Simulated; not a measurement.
## EuCd2Sb2

Computed with an electronic-structure code (plane waves, PAW, 420 eV cutoff): PBE+U (U_eff = 6 eV on Eu 4f), scalar-relativistic, collinear spin, 6×6×4 k-mesh, Gaussian smearing of 0.05 eV; PAW files: the program's generated set soft_2.

```yaml
crystal:
  lattice:
    - [4.78599, 0.00000, 0.00000]
    - [-2.39300, 4.14479, 0.00000]
    - [0.00000, 0.00000, 7.75135]
  atoms:
    - { symbol: Cd, position: [0.66667, 0.33333, 0.36586] }
    - { symbol: Cd, position: [0.33333, 0.66667, 0.63414] }
    - { symbol: Eu, position: [0.00000, 0.00000, 0.00000] }
    - { symbol: Sb, position: [0.66667, 0.33333, 0.75442] }
    - { symbol: Sb, position: [0.33333, 0.66667, 0.24558] }
```

The chain of runs began from a structure of the Materials Project database, expanded in volume; all values here are this work's own. Such entries can be computed or ordered models and not known phases.

Magnetic state: ferromagnetic, site spin moments Eu 6.95 μB.

**Question.** Which orbitals carry the states at the Fermi level, and how many states are there?

**Answer.** Within 0.1 eV of it: Sb 5p 79 %, Cd 5s 8 % (shares among the projected shells). The density of states at the Fermi level is about 0.15 states/eV per cell, averaged over 0.3 eV.

Density of states (tetrahedra, averaged over 0.5 eV; states/eV per cell of 5 atoms; energy in eV from the Fermi level; projections on Löwdin-orthogonalised atomic orbitals, summed over sites):

| E | total | Sb 5p | Eu 4f up | Eu 5d up | Cd 5s | Eu 5d down |
| --- | --- | --- | --- | --- | --- | --- |
| -4.60 | 2.3 | 1.1 | 0.0 | 0.1 | 0.8 | 0.1 |
| -4.10 | 4.0 | 1.9 | 0.0 | 0.1 | 1.2 | 0.1 |
| -3.60 | 0.8 | 0.4 | 0.0 | 0.0 | 0.2 | 0.0 |
| -3.10 | 1.1 | 0.7 | 0.1 | 0.0 | 0.1 | 0.0 |
| -2.60 | 10.3 | 2.0 | 7.7 | 0.1 | 0.1 | 0.1 |
| -2.10 | 9.5 | 2.8 | 5.7 | 0.2 | 0.1 | 0.2 |
| -1.60 | 4.2 | 3.0 | 0.2 | 0.3 | 0.1 | 0.2 |
| -1.10 | 4.2 | 3.1 | 0.1 | 0.3 | 0.0 | 0.3 |
| -0.60 | 1.3 | 1.0 | 0.0 | 0.1 | 0.0 | 0.1 |
| -0.10 | 0.3 | 0.2 | 0.0 | 0.0 | 0.0 | 0.0 |
| 0.40 | 0.2 | 0.0 | 0.0 | 0.0 | 0.1 | 0.0 |
| 0.90 | 1.5 | 0.3 | 0.0 | 0.4 | 0.5 | 0.1 |
| 1.40 | 3.6 | 0.6 | 0.0 | 0.7 | 1.0 | 0.4 |
| 1.90 | 3.8 | 0.6 | 0.0 | 0.7 | 0.9 | 0.5 |
| 2.40 | 3.8 | 0.5 | 0.0 | 0.9 | 0.5 | 0.6 |
| 2.90 | 4.2 | 0.5 | 0.0 | 1.1 | 0.2 | 0.7 |
| 3.40 | 5.1 | 0.5 | 0.0 | 1.5 | 0.2 | 0.8 |
| 3.90 | 4.3 | 0.4 | 0.0 | 0.8 | 0.1 | 0.9 |

Formal charges Cd²⁺, Eu²⁺, Sb³⁻ leave Eu²⁺ with an open 4f⁷ shell. The run still finds no gap: within 0.1 eV of the Fermi level the projected states are 79 % Sb 5p.

Hund's first rule gives Eu²⁺ with 7 f electrons 7 unpaired spins, a spin moment of 7 μB; the run has 6.95 μB on Eu (atomic spheres) and 7.00 f electrons on orthogonalised orbitals. The moment is close to the ion's, so in this run the shell is localised and nearly fully polarised.

These numbers lack spin–orbit coupling. The run wasn't fully tested for a lower electronic state. Site moments are of spin, integrated over atomic spheres. Only parallel moments were tried, so the real magnetic order may be another.

Time and hardware: the run behind this (5 atoms in its input, 3 SCF iterations) took 62 s on 4 threads of Arm Neoverse V2, with a peak memory of 2 GiB. The command was `dft run input.yaml --threads 4 --pin off --max-ram 7168MiB --backend cpu --events-out ev --progress --plain --runs-dir out`. The host was shared, so the time is rough. The program was a development build.
